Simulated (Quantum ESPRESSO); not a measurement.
# MoPt (P-6m2) in Quantum ESPRESSO: settings compared, part 2 of 4

Quantum ESPRESSO 7.5. Earlier steps stand in the parts before.

### 3 Phonons, PBE

pw.in

```
&CONTROL
  calculation = 'scf'
  prefix = 'pwscf'
  outdir = './tmp'
  pseudo_dir = './pseudo'
  tprnfor = .true.
  tstress = .true.
  disk_io = 'low'
/
&SYSTEM
  ibrav = 0
  celldm(1) = 8
  nat = 2
  ntyp = 2
  ecutwfc = 45
  ecutrho = 360
  nbnd = 22
  occupations = 'smearing'
  smearing = 'mv'
  degauss = 0.01469973
/
&ELECTRONS
  conv_thr = 4d-10
  electron_maxstep = 120
  mixing_beta = 0.5
/
ATOMIC_SPECIES
Pt   195.0840 pt_pbe_v1.4.uspp.F.UPF
Mo    95.9500 mo_pbe_v1.uspp.F.UPF
CELL_PARAMETERS alat
  0.6664768127924   0.0000000000000   0.0000000000000
 -0.3332384063962   0.5771858508963   0.0000000000000
  0.0000000000000   0.0000000000000   1.0693695577600
ATOMIC_POSITIONS crystal
Pt     0.3333333333    0.6666666667    0.5000000000
Mo     0.6666666667    0.3333333333    0.0000000000
K_POINTS automatic
11 11 6 0 0 0
```

relax.in

```
&CONTROL
  calculation = 'vc-relax'
  prefix = 'pwscf'
  outdir = './tmp'
  pseudo_dir = './pseudo'
  tprnfor = .true.
  tstress = .true.
  disk_io = 'low'
  nstep = 40
  forc_conv_thr = 0.0001
  etot_conv_thr = 1d-06
/
&SYSTEM
  ibrav = 0
  celldm(1) = 8
  nat = 2
  ntyp = 2
  ecutwfc = 45
  ecutrho = 360
  nbnd = 22
  occupations = 'smearing'
  smearing = 'mv'
  degauss = 0.01469973
/
&ELECTRONS
  conv_thr = 4d-10
  electron_maxstep = 120
  mixing_beta = 0.5
/
&IONS
  ion_dynamics = 'bfgs'
/
&CELL
  cell_dynamics = 'bfgs'
  press = 0
  press_conv_thr = 0.2
/
ATOMIC_SPECIES
Pt   195.0840 pt_pbe_v1.4.uspp.F.UPF
Mo    95.9500 mo_pbe_v1.uspp.F.UPF
CELL_PARAMETERS alat
  0.6664768127924   0.0000000000000   0.0000000000000
 -0.3332384063962   0.5771858508963   0.0000000000000
  0.0000000000000   0.0000000000000   1.0693695577600
ATOMIC_POSITIONS crystal
Pt     0.3333333333    0.6666666667    0.5000000000
Mo     0.6666666667    0.3333333333    0.0000000000
K_POINTS automatic
11 11 6 0 0 0
```

scf2.in

```
&CONTROL
  calculation = 'scf'
  prefix = 'pwscf'
  outdir = './tmp'
  pseudo_dir = './pseudo'
  tprnfor = .true.
  tstress = .true.
  disk_io = 'low'
/
&SYSTEM
  ibrav = 0
  celldm(1) = 8
  nat = 2
  ntyp = 2
  ecutwfc = 45
  ecutrho = 360
  nbnd = 22
  occupations = 'smearing'
  smearing = 'mv'
  degauss = 0.01469973
/
&ELECTRONS
  conv_thr = 1d-13
  electron_maxstep = 120
  mixing_beta = 0.5
  startingpot = 'file'
  startingwfc = 'file'
/
ATOMIC_SPECIES
Pt   195.0840 pt_pbe_v1.4.uspp.F.UPF
Mo    95.9500 mo_pbe_v1.uspp.F.UPF
CELL_PARAMETERS alat
  0.6631291003593   0.0000000000000   0.0000000000000
 -0.3315645501797   0.5742866468999   0.0000000000000
  0.0000000000000   0.0000000000000   1.0681272038302
ATOMIC_POSITIONS crystal
Pt     0.3333333333    0.6666666667    0.5000000000
Mo     0.6666666666    0.3333333334    0.0000000000
K_POINTS automatic
11 11 6 0 0 0
```

ph.in

```
phonons of MoPt
&INPUTPH
  prefix = 'pwscf'
  outdir = './tmp'
  tr2_ph = 1d-18
  fildyn = 'dyn'
  niter_ph = 90
  alpha_mix(1) = 0.4
/
0.0000000000 0.0000000000 0.0000000000
```

dynmat.in

```
&INPUT
  fildyn = 'dyn'
  asr = 'crystal'
  filout = 'dynmat.disp'
  fileig = 'dynmat.eig'
/
```

Potentials or basis: GBRV 1.5 PBE.

The run is started by

```
> OMP_NUM_THREADS=1 pw.x -in pw.in > pw.out
> OMP_NUM_THREADS=1 pw.x -in relax.in > relax.out
> OMP_NUM_THREADS=1 pw.x -in scf2.in > scf2.out
> OMP_NUM_THREADS=1 ph.x -in ph.in > ph.out
> OMP_NUM_THREADS=1 dynmat.x -in dynmat.in > dynmat.out
```

pw.out:

```text
This program is part of the open-source Quantum ESPRESSO suite
     for quantum simulation of materials; please cite
[... 9 lines left out ...]
     --------------------
     sticks:   dense  smooth     PW     G-vecs:    dense   smooth      PW
     Sum         703     361    109                24237     8593    1545

     Using Slab Decomposition

     bravais-lattice index     =            0
     lattice parameter (alat)  =       8.0000  a.u.
     unit-cell volume          =     210.6195 (a.u.)^3
     number of atoms/cell      =            2
     number of atomic types    =            2
     number of electrons       =        30.00
     number of Kohn-Sham states=           22
     kinetic-energy cutoff     =      45.0000  Ry
     charge density cutoff     =     360.0000  Ry
     scf convergence threshold =      4.0E-10
     mixing beta               =       0.5000
     number of iterations used =            8  plain     mixing
     Exchange-correlation= SLA  PW   PBE  PBE
                           (   1   4   3   4   0   0   0)

     celldm(1)=   8.000000  celldm(2)=   0.000000  celldm(3)=   0.000000
     celldm(4)=   0.000000  celldm(5)=   0.000000  celldm(6)=   0.000000

     crystal axes: (cart. coord. in units of alat)
               a(1) = (   0.666477   0.000000   0.000000 )
               a(2) = (  -0.333238   0.577186   0.000000 )
               a(3) = (   0.000000   0.000000   1.069370 )

     reciprocal axes: (cart. coord. in units 2 pi/alat)
               b(1) = (  1.500427  0.866272 -0.000000 )
               b(2) = (  0.000000  1.732544  0.000000 )
               b(3) = (  0.000000 -0.000000  0.935130 )

     PseudoPot. # 1 for Pt read from file:
     pt_pbe_v1.4.uspp.F.UPF
     Pseudo is Ultrasoft + core correction, Zval = 16.0
     Generated by new atomic code, or converted to UPF format
     Using radial grid of  985 points,  6 beta functions with:
                l(1) =   0
                l(2) =   0
                l(3) =   1
                l(4) =   1
                l(5) =   2
                l(6) =   2
     Q(r) pseudized with  8 coefficients,  rinner =    1.300   1.300   1.300
                                                       1.300   1.300

     PseudoPot. # 2 for Mo read from file:
     mo_pbe_v1.uspp.F.UPF
     Pseudo is Ultrasoft + core correction, Zval = 14.0
     Generated by new atomic code, or converted to UPF format
     Using radial grid of  889 points,  6 beta functions with:
                l(1) =   0
                l(2) =   0
                l(3) =   1
                l(4) =   1
                l(5) =   2
                l(6) =   2
     Q(r) pseudized with  6 coefficients,  rinner =    1.000   1.000   1.000
                                                       1.000   1.000

     atomic species   valence    mass     pseudopotential
     Pt               16.00   195.08400     Pt( 1.00)
     Mo               14.00    95.95000     Mo( 1.00)

     12 Sym. Ops. (no inversion) found

   Cartesian axes

     site n.     atom                  positions (alat units)
         1        Pt     tau(   1) = (  -0.0000000   0.3847906   0.5346848  )
         2        Mo     tau(   2) = (   0.3332384   0.1923953   0.0000000  )

     number of k points=    64  Marzari-Vanderbilt smearing, width (Ry)=  0.0147
                       cart. coord. in units 2pi/alat
        k(    1) = (   0.0000000   0.0000000   0.0000000), wk =   0.0027548
        k(    2) = (   0.0000000   0.0000000   0.1558551), wk =   0.0055096
        k(    3) = (   0.0000000   0.0000000   0.3117101), wk =   0.0055096
        k(    4) = (   0.0000000   0.0000000  -0.4675652), wk =   0.0027548
        k(    5) = (   0.0000000   0.1575040   0.0000000), wk =   0.0165289
        k(    6) = (   0.0000000   0.1575040   0.1558551), wk =   0.0330579
[... 56 lines left out ...]
        k(   63) = (   0.4092074   0.8662721   0.3117101), wk =   0.0330579
        k(   64) = (   0.4092074   0.8662721  -0.4675652), wk =   0.0165289

     Dense  grid:    24237 G-vectors     FFT dimensions: (  36,  36,  54)

     Smooth grid:     8593 G-vectors     FFT dimensions: (  24,  24,  40)

     Check: negative core charge=   -0.000001

     Initial potential from superposition of free atoms

     starting charge      29.4989, renormalised to      30.0000

     negative rho (up, down):  1.831E-01 0.000E+00
     Starting wfcs are   25 randomized atomic wfcs

     Self-consistent Calculation

     iteration #  1     ecut=    45.00 Ry     beta= 0.50
     Davidson diagonalization with overlap
     ethr =  1.00E-02,  avg # of iterations =  4.2

     negative rho (up, down):  1.677E-01 0.000E+00

     total energy              =    -347.79493987 Ry
     estimated scf accuracy    <       4.01972463 Ry

     iteration #  2     ecut=    45.00 Ry     beta= 0.50
     Davidson diagonalization with overlap
     ethr =  1.00E-02,  avg # of iterations =  2.3
[... 87 lines left out ...]
     iteration # 12     ecut=    45.00 Ry     beta= 0.50
     Davidson diagonalization with overlap
     ethr =  6.04E-12,  avg # of iterations =  1.7

     negative rho (up, down):  1.729E-01 0.000E+00

     End of self-consistent calculation

          k = 0.0000 0.0000 0.0000 (  1087 PWs)   bands (ev):

   -39.4900 -31.6805 -31.3292 -31.3292 -13.6575 -12.9465 -12.9465  12.4928
    15.3825  17.9658  17.9658  19.2528  19.3435  19.3435  21.0103  21.0103
    22.0041  23.7879  23.7879  30.0414  35.1378  37.2568

          k = 0.0000 0.0000 0.1559 (  1092 PWs)   bands (ev):

   -39.4906 -31.6784 -31.3292 -31.3292 -13.6657 -12.9466 -12.9466  12.7356
    15.4902  17.9228  17.9228  19.0299  19.2801  19.2801  21.1737  21.1737
    21.1997  23.7992  23.7992  31.2542  34.7302  37.2647
[... 367 lines left out ...]
          k = 0.4092 0.8663-0.4676 (  1058 PWs)   bands (ev):

   -39.3204 -31.6365 -31.5633 -31.5066 -13.7399 -13.5466 -13.4955  16.3675
    16.4784  17.0568  17.2791  17.9508  19.8295  20.6047  21.3138  21.9674
    23.8853  27.3755  29.1160  29.5676  31.3089  32.2710

     the Fermi energy is    21.6927 ev

!    total energy              =    -350.05957836 Ry
     estimated scf accuracy    <          3.8E-10 Ry
     smearing contrib. (-TS)   =       0.00042502 Ry
     internal energy E=F+TS    =    -350.06000338 Ry

     The total energy is F=E-TS. E is the sum of the following terms:
     one-electron contribution =     -41.73090326 Ry
     hartree contribution      =      43.59746995 Ry
     xc contribution           =     -76.23905745 Ry
     ewald contribution        =    -275.68751261 Ry

     convergence has been achieved in  12 iterations

     negative rho (up, down):  1.729E-01 0.000E+00

     Forces acting on atoms (cartesian axes, Ry/au):

     atom    1 type  1   force =     0.00000000    0.00000000    0.00000000
     atom    2 type  2   force =    -0.00000000   -0.00000000    0.00000000

     Total force =     0.000000     Total SCF correction =     0.000000

     Computing stress (Cartesian axis) and pressure

     negative rho (up, down):  1.729E-01 0.000E+00
          total   stress  (Ry/bohr**3)                   (kbar)     P=      -29.17
  -0.00022015  -0.00000000   0.00000000          -32.39       -0.00        0.00
  -0.00000000  -0.00022015   0.00000000           -0.00      -32.39        0.00
   0.00000000   0.00000000  -0.00015454            0.00        0.00      -22.73

=------------------------------------------------------------------------------=
   JOB DONE.
=------------------------------------------------------------------------------=
```

relax.out:

```text
This program is part of the open-source Quantum ESPRESSO suite
     for quantum simulation of materials; please cite
[... 9 lines left out ...]
     --------------------
     sticks:   dense  smooth     PW     G-vecs:    dense   smooth      PW
     Sum         703     361    109                24237     8593    1545
[... 3470 lines left out ...]
  -0.00000204   0.00000000   0.00000000           -0.30        0.00        0.00
   0.00000000  -0.00000204   0.00000000            0.00       -0.30        0.00
   0.00000000   0.00000000  -0.00000121            0.00        0.00       -0.18

=------------------------------------------------------------------------------=
   JOB DONE.
=------------------------------------------------------------------------------=
```

scf2.out:

```text
This program is part of the open-source Quantum ESPRESSO suite
     for quantum simulation of materials; please cite
[... 9 lines left out ...]
     --------------------
     sticks:   dense  smooth     PW     G-vecs:    dense   smooth      PW
     Sum         691     349    109                24009     8533    1509
[... 649 lines left out ...]
  -0.00000206  -0.00000000   0.00000000           -0.30       -0.00        0.00
  -0.00000000  -0.00000206   0.00000000           -0.00       -0.30        0.00
  -0.00000000  -0.00000000  -0.00000122           -0.00       -0.00       -0.18

=------------------------------------------------------------------------------=
   JOB DONE.
=------------------------------------------------------------------------------=
```

Run time: 24 min. Hardware: 1 thread of Intel Xeon at 2.50GHz (Skylake/Cascade Lake), shared host; peak memory 0.15 GiB.

Results:

| Property | Result |
| --- | --- |
| Free energy | -4762.8055 eV |
| Relaxed volume | 15.43 Å³/atom |
| Relaxed cell | a = 2.807 Å, b = 2.807 Å, c = 4.522 Å, α = 90.00°, β = 90.00°, γ = 120.00° |
| Space group after relaxing (to 0.05 Å) | P-6m2 (No. 187) |
| Pressure after relaxing | 0.0 GPa |
| Band gap on the k mesh | none (metal or under the smearing width) |
| Highest phonon frequency at Γ | 210 cm⁻¹ |

The path:
| step | energy change (eV) | largest force (eV/Å) | pressure (GPa) | volume (Å³) |
| --- | --- | --- | --- | --- |
| 1 | 0.0000 | 0.0000 | -2.92 | 31.21 |
| 2 | -0.0030 | 0.0000 | 1.03 | 30.75 |
| 3 | -0.0034 | 0.0000 | 0.01 | 30.86 |
| 4 | -0.0035 | 0.0000 | -0.02 | 30.86 |
| 5 | -0.0035 | 0.0000 | 0.00 | 30.86 |

Final structure:
```xyz
2
Lattice="2.8073 0.0000 0.0000 -1.4037 2.4312 0.0000 0.0000 0.0000 4.5218" Properties=species:S:1:pos:R:3 pbc="T T T"
Pt    0.0000    1.6208    2.2609
Mo    1.4037    0.8104    0.0000
```

Phonon frequencies in cm⁻¹ (negative: imaginary):
| q point | frequencies |
| --- | --- |
| (0.000, 0.000, 0.000) | 0 0 0 146 146 210 |

Optical modes at Γ, degenerate ones joined:
| cm⁻¹ | components | symmetry | active in |
| --- | --- | --- | --- |
| 146 | 2 | E' | IR and Raman |
| 210 | 1 | A''2 | IR |

Caveat: the mesh is thin for the phonons of a metal.

(Continued in part 3 of 4.)
